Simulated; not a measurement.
# AgAu (P1): convergence with smearing width

Aim: find how far smearing width must go before the results for AgAu settle, at PBEsol. This setting moves, with any that are tied to it; all else stays.

Program: an electronic-structure code. These are calculated values, not measurements. Logs are shortened: lines on timing, memory, paths and dates and some standing lists are left out, and cuts for length are marked.

### Step 1. The cell of the first run

The typed cell holds 2 atoms: a = 2.935 Å, b = 2.935 Å, c = 4.697 Å, α = 90.00°, β = 90.00°, γ = 120.00°.

The cell comes from a database or a generator and needn't be the stable form of this composition.

The cell isn't the ideal one: atoms moved at random, drawn with an rms of 0.05 Å.

### Step 2. With smearing width 0.3 eV

input.yaml

```yaml
crystal:
  lattice:
    - [2.9351665953, 0.0, 0.0]
    - [-1.4675832977, 2.5419288359, 0.0]
    - [0.0, 0.0, 4.69690505]
  atoms:
    - { symbol: Au, position: [0.661028, 0.317697, -0.002706] }
    - { symbol: Ag, position: [0.020306, 0.015763, 0.503537] }
hamiltonian:
  xc: pbesol
  pseudopotentials: { kind: paw }
kpoints:
  mp_grid: { grid: [8, 8, 4] }
scf:
  occupations: { method: fermi_dirac, width: 0.3 }
output:
  forces: true
  stress: true
  eigenvalues: true
```

Potentials or basis: built-in PAW.

Command:

```bash
> dft run input.yaml --threads 2 --pin off --max-ram 5632MiB --backend cpu --events-out ev --progress --plain --runs-dir out
```

Output:

```text
Warning: RAYON_NUM_THREADS=2 ignored (pool sized by the plan → 2); use --threads N
band count auto-derived: 24 (N_el = 38.0; filled up to band 19; 23 by the electrons, moments and atoms)
Engine: dft, aarch64-unknown-linux-gnu
Pseudopotentials: kind: paw
Pseudopotential: Au, paw, valence charge 19, recommended cutoff 420 eV (normal), Au.paw
Pseudopotential: Ag, paw, valence charge 19, recommended cutoff 420 eV (normal), Ag.paw
Functional definition: PBEsol
  exchange = pbesol_x
  correlation = pbesol_c
Crystal: 2 atoms, lattice volume = 35.044 Å³
Basis set: ecut = 420 eV, 687 PW (Γ), exchange–correlation on 40×40×64 points (8 copies of the dense FFT grid, shifted against one another)
Bands: 24, of which v1, the nominal top of the filled ones, is band 19 counted from 1 (18 counted from 0)
Symmetry: 1 space group operations
Space group: P1 (ITA 1), of the structure as read, at distance tolerance 3.3e-5 Å
k-points: 132 of 256 (time reversal used)
Non-local potential: Au, projectors of the file, l = 0: 3, l = 1: 2, l = 2: 2, l = 3: 1
Non-local potential: Ag, projectors of the file, l = 0: 3, l = 1: 2, l = 2: 2, l = 3: 1
PAW form: soft (Blöchl's): semilocal exchange-correlation on the pseudo side does not see the compensation charge
PAW frozen core: Au, regenerated for the run's functional, and the local potential with it (the file was generated under x = pbe(κ = 0.804, μ = 0.2195149727645171), c = pbe(β = 0.06672455060314922))
PAW frozen core: Ag, regenerated for the run's functional, and the local potential with it (the file was generated under x = pbe(κ = 0.804, μ = 0.2195149727645171), c = pbe(β = 0.06672455060314922))
PAW one-centre angular grid: Au, 590 points (default); XC on 64 Gauss nodes
PAW one-centre angular grid: Ag, 590 points (default); XC on 64 Gauss nodes
Initial density: superposition of atomic densities (neutral atoms: chi_scale 0, normalization atom), corrected by the library's trained network
Initial wavefunctions: pseudopotential atomic-orbital guess
Functional: x = pbesol(κ = 0.804, μ = 0.12345679012345678), c = pbesol(β = 0.046)
SCF iter   1: F=—  HF=-20529.465496 eV  |F-HF|=—  |Δ(HF+E_count)|=         —  Δρ=9.06e-3  dr2=2.70e-2  ethr=1.77e-3  ⟨swp⟩=4.3  Hψ=11466  notcnv=0
preconditioner: auto → Kerker (q_TF=auto, 2.765 Å⁻¹)  [metal: Δε(μ)=0.054 eV  Ē_g=12.022 eV  σ=0.300 eV  W_gap=0.04  n_scr=10 (ndim 8)  ℏωp=29.4 eV  f_vac=0.000  D(μ)=0.65/eV (n_scr^D=2)]
SCF iter   2: F=—  HF=-20529.459257 eV  |F-HF|=—  |Δ(HF+E_count)|=   6.24e-3  Δρ=2.91e-3  dr2=2.78e-3  ethr=7.09e-5  ⟨swp⟩=2.5  Hψ=6044  notcnv=0
SCF iter   3: F=—  HF=-20529.458577 eV  |F-HF|=—  |Δ(HF+E_count)|=   6.79e-4  Δρ=1.12e-3  dr2=3.54e-4  ethr=7.32e-6  ⟨swp⟩=2.4  Hψ=4426  notcnv=0
SCF iter   4: F=—  HF=-20529.458535 eV  |F-HF|=—  |Δ(HF+E_count)|=   4.26e-5  Δρ=2.69e-4  dr2=4.48e-5  ethr=9.33e-7  ⟨swp⟩=2.2  Hψ=5558  notcnv=0
SCF iter   5: F=—  HF=-20529.458516 eV  |F-HF|=—  |Δ(HF+E_count)|=   1.83e-5  Δρ=9.32e-5  dr2=7.68e-6  ethr=1.18e-7  ⟨swp⟩=1.1  Hψ=3181  notcnv=0
SCF iter   6: F=—  HF=-20529.458514 eV  |F-HF|=—  |Δ(HF+E_count)|=   2.10e-6  Δρ=3.08e-5  dr2=4.37e-7  ethr=2.02e-8  ⟨swp⟩=2.3  Hψ=4681  notcnv=0
SCF iter   7: F=-20529.458514 eV  HF=-20529.458514 eV  |F-HF|=1.22e-8  |Δ(HF+E_count)|=   1.03e-7  Δρ=7.24e-6  dr2=2.13e-8  ethr=2.63e-10  ⟨swp⟩=5.1  Hψ=12341  notcnv=0
SCF 1 converged in 7 iterations: F = -20529.458514 eV  dr2 = 2.13e-8
SCF converged after 7 iterations
Free energy (F): -20529.458514 eV
Harris-Foulkes:  -20529.458514 eV  (|F-HF|=1.22e-8)
Internal energy: -20529.272990 eV  (E = F + TS)
E sigma→0 (E₀):  -20529.365752 eV
Entropy (-TS):   -0.185524 eV (-92.762 meV/atom)
Fermi energy:    18.083192 eV
--- Per-component energies (eV) ---
  E_band       = -469.354510
  E_kinetic    = 1130.789316
  E_local      = -3986.776434  (includes V_loc(G=0)·N_el)
  E_nonlocal   = 160.258320
  E_hartree    = 1754.725629
  E_xc         = -409.668488
  E_vxc        = -508.173076  (∫ρ·V_xc dr)
  E_paw        = -13400.297913  (= ΣΔE_a)
  E_vpaw       = -774.895090  (= ΣTr[D̂ρ^β])
  E_aug_tail   = 0.001709  (compensation charges beyond the density's cutoff)
  E_ewald      = -5778.937348
  E_core_change = 0.632218  (= ΣΔE_core)
  E_smearing   = -0.185524  (= −TS)
  E_closure    = 0.000000  (closes the sum)
  Σ components = -20529.458514   (vs F -20529.458514, Δ=0.00e0)
--- Forces (eV/Å), atoms counted from 1 ---
  atom   1  Au     0.03840467     0.07235084     0.18953500
  atom   2  Ag    -0.03840397    -0.07234916    -0.18953274
  max |Σ_I F_I| component: 2.26e-6 eV/Å
--- Stress (GPa, compression-positive) ---
       -4.995659       0.171277       0.056646
        0.171277      -5.921920       0.113791
        0.056646       0.113791      -3.088701
  P = ⅓ Tr σ = -4.6688 GPa (-46.688 kbar)
--- Band table (eV; the first three rows and the last of 132) ---
  k-point 0: bands = ["-87.2976", "-73.6216", "-38.7108", "-38.6229", "-38.6162", "-37.1206", "-37.0765", "-37.0700", "9.3214", "11.6234", "13.5602", "13.5779", "13.6290", "13.9450", "13.9807", "14.0880", "14.3073", "15.4994", "15.7214", "17.6235", "21.6086", "32.7351", "35.1024", "35.1733"]
  k-point 1: bands = ["-87.2976", "-73.6216", "-38.7084", "-38.6228", "-38.6162", "-37.1235", "-37.0766", "-37.0700", "9.7639", "11.7296", "13.4579", "13.4751", "13.5063", "13.7531", "13.8090", "14.4684", "14.6456", "15.4763", "15.5151", "15.6145", "24.6701", "32.3242", "33.8746", "34.9061"]
  k-point 2: bands = ["-87.2976", "-73.6216", "-38.7060", "-38.6227", "-38.6162", "-37.1265", "-37.0767", "-37.0701", "10.4174", "11.8365", "13.4655", "13.5006", "13.5224", "13.5759", "13.6139", "13.6639", "14.8863", "14.9661", "15.3852", "15.4574", "29.1213", "29.9140", "32.7834", "33.5893"]
  k-point 131: bands = ["-87.2916", "-73.6126", "-38.7583", "-38.6916", "-38.6538", "-37.1764", "-37.1123", "-37.0992", "11.5563", "11.8356", "12.5426", "12.6734", "14.2280", "14.6872", "15.2286", "15.3149", "15.6293", "16.2329", "18.5184", "18.7321", "21.4065", "23.0012", "30.8659", "31.4749"]
```

Run time: 4.5 s. Hardware: 2 threads of Arm Neoverse V1, shared host; peak memory 0.39 GiB.

What came out:

* Free energy: -20529.4585 eV
* Pressure: -4.7 GPa
* Largest force: 0.206 eV/Å
* Band gap on the k mesh: none (metal or under the smearing width)

### Step 3. With smearing width 0.2 eV

Changes to input.yaml since step 2:

```diff
@@ -14,3 +14,3 @@
 scf:
-  occupations: { method: fermi_dirac, width: 0.3 }
+  occupations: { method: fermi_dirac, width: 0.2 }
 output:
```

Potentials or basis: built-in PAW.

Command:

```bash
> dft run input.yaml --threads 2 --pin off --max-ram 5632MiB --backend cpu --events-out ev --progress --plain --runs-dir out
```

Run time: 4.5 s. Hardware: 2 threads of Arm Neoverse V1, shared host; peak memory 0.39 GiB.

What came out:

* Free energy: -20529.4051 eV
* Pressure: -4.7 GPa
* Largest force: 0.207 eV/Å
* Band gap on the k mesh: none (metal or under the smearing width)

### Step 4. With smearing width 0.15 eV

Changes to input.yaml since step 3:

```diff
@@ -14,3 +14,3 @@
 scf:
-  occupations: { method: fermi_dirac, width: 0.2 }
+  occupations: { method: fermi_dirac, width: 0.15 }
 output:
```

Command:

```bash
> dft run input.yaml --threads 2 --pin off --max-ram 5632MiB --backend cpu --events-out ev --progress --plain --runs-dir out
```

It took 4.4 s on 2 threads of Arm Neoverse V1, shared host; peak memory 0.38 GiB.

What came out:

```
Free energy            : -20529.3842 eV
Pressure               : -4.7 GPa
Largest force          : 0.207 eV/Å
Band gap on the k mesh : none (metal or under the smearing width)
```

### Step 5. With smearing width 0.1 eV

Changes to input.yaml since step 4:

```diff
@@ -14,3 +14,3 @@
 scf:
-  occupations: { method: fermi_dirac, width: 0.15 }
+  occupations: { method: fermi_dirac, width: 0.1 }
 output:
```

Command:

```bash
> dft run input.yaml --threads 2 --pin off --max-ram 5632MiB --backend cpu --events-out ev --progress --plain --runs-dir out
```

Wall time 4.5 s (2 threads of Arm Neoverse V1, shared host); peak memory 0.38 GiB.

What came out:

| Property | Result |
| --- | --- |
| Free energy | -20529.3671 eV |
| Pressure | -4.7 GPa |
| Largest force | 0.206 eV/Å |
| Band gap on the k mesh | none (metal or under the smearing width) |

### Step 6. With smearing width 0.05 eV

Changes to input.yaml since step 5:

```diff
@@ -14,3 +14,3 @@
 scf:
-  occupations: { method: fermi_dirac, width: 0.1 }
+  occupations: { method: fermi_dirac, width: 0.05 }
 output:
```

Potentials or basis: built-in PAW.

Command:

```bash
> dft run input.yaml --threads 2 --pin off --max-ram 5632MiB --backend cpu --events-out ev --progress --plain --runs-dir out
```

Wall time 4.4 s (2 threads of Arm Neoverse V1, shared host); peak memory 0.38 GiB.

Results (log left out):

| Item | Value |
| --- | --- |
| Free energy | -20529.3538 eV |
| Pressure | -4.6 GPa |
| Largest force | 0.205 eV/Å |
| Band gap on the k mesh | none (metal or under the smearing width) |

### Step 7. With smearing width 0.025 eV

Changes to input.yaml since step 6:

```diff
@@ -14,3 +14,3 @@
 scf:
-  occupations: { method: fermi_dirac, width: 0.05 }
+  occupations: { method: fermi_dirac, width: 0.025 }
 output:
```

Command:

```bash
> dft run input.yaml --threads 2 --pin off --max-ram 5632MiB --backend cpu --events-out ev --progress --plain --runs-dir out
```

Run time: 4.5 s. Hardware: 2 threads of Arm Neoverse V1, shared host; peak memory 0.38 GiB.

The run converged. Its results:

| Quantity | Value |
| --- | --- |
| Free energy | -20529.3489 eV |
| Pressure | -4.5 GPa |
| Largest force | 0.204 eV/Å |
| Band gap on the k mesh | none (metal or under the smearing width) |

### Step 8. With smearing width 0.01 eV

Changes to input.yaml since step 7:

```diff
@@ -14,3 +14,3 @@
 scf:
-  occupations: { method: fermi_dirac, width: 0.025 }
+  occupations: { method: fermi_dirac, width: 0.01 }
 output:
```

Command:

```bash
> dft run input.yaml --threads 2 --pin off --max-ram 5632MiB --backend cpu --events-out ev --progress --plain --runs-dir out
```

Wall time 4.3 s (2 threads of Arm Neoverse V1, shared host); peak memory 0.38 GiB.

The run converged. Its results:

```
Free energy            : -20529.3469 eV
Pressure               : -4.5 GPa
Largest force          : 0.203 eV/Å
Band gap on the k mesh : none (metal or under the smearing width)
```

### Step 9. With smearing width 0.005 eV

Changes to input.yaml since step 8:

```diff
@@ -14,3 +14,3 @@
 scf:
-  occupations: { method: fermi_dirac, width: 0.01 }
+  occupations: { method: fermi_dirac, width: 0.005 }
 output:
```

Potentials or basis: built-in PAW.

Command:

```bash
> dft run input.yaml --threads 2 --pin off --max-ram 5632MiB --backend cpu --events-out ev --progress --plain --runs-dir out
```

Run time: 4.3 s. Hardware: 2 threads of Arm Neoverse V1, shared host; peak memory 0.38 GiB.

The run converged. Its results:

```yaml
Free_energy: -20529.3464 eV
Pressure: -4.5 GPa
Largest_force: 0.202 eV/Å
Band_gap_on_the_k_mesh: none (metal or under the smearing width)
```

### Step 10. Summary

```tsv
smearing width	energy less the tightest run, at zero smearing (meV/atom)	pressure (GPa)	largest force (eV/Å)	SCF cycles	CPU time (s)	peak memory (GiB)
0.3 eV	-9.79	-4.67	0.206	7	8.9	0.39
0.2 eV	-6.73	-4.71	0.207	7	8.8	0.39
0.15 eV	-4.77	-4.70	0.207	7	8.6	0.38
0.1 eV	-2.81	-4.67	0.206	7	8.7	0.38
0.05 eV	-1.02	-4.57	0.205	7	8.7	0.38
0.025 eV	-0.35	-4.49	0.204	7	8.7	0.38
0.01 eV	-0.07	-4.47	0.203	6	8.5	0.38
0.005 eV	0.00	-4.48	0.202	6	8.5	0.38
```

Against the tightest run, the energy stays within 1 meV/atom from 0.025 eV on; the pressure stays within 0.1 GPa from 0.05 eV on; the largest force stays within 0.005 eV/Å from 0.3 eV on. Narrower smearing needs a denser k mesh, so at a fixed mesh the narrowest width isn't the most accurate. The tightest run that finished is the yardstick and may itself not be fully converged.

Caveats: the PAW data sets come from PBE, with cores solved anew for the run's functional, which leaves a small shift of forces and pressure.
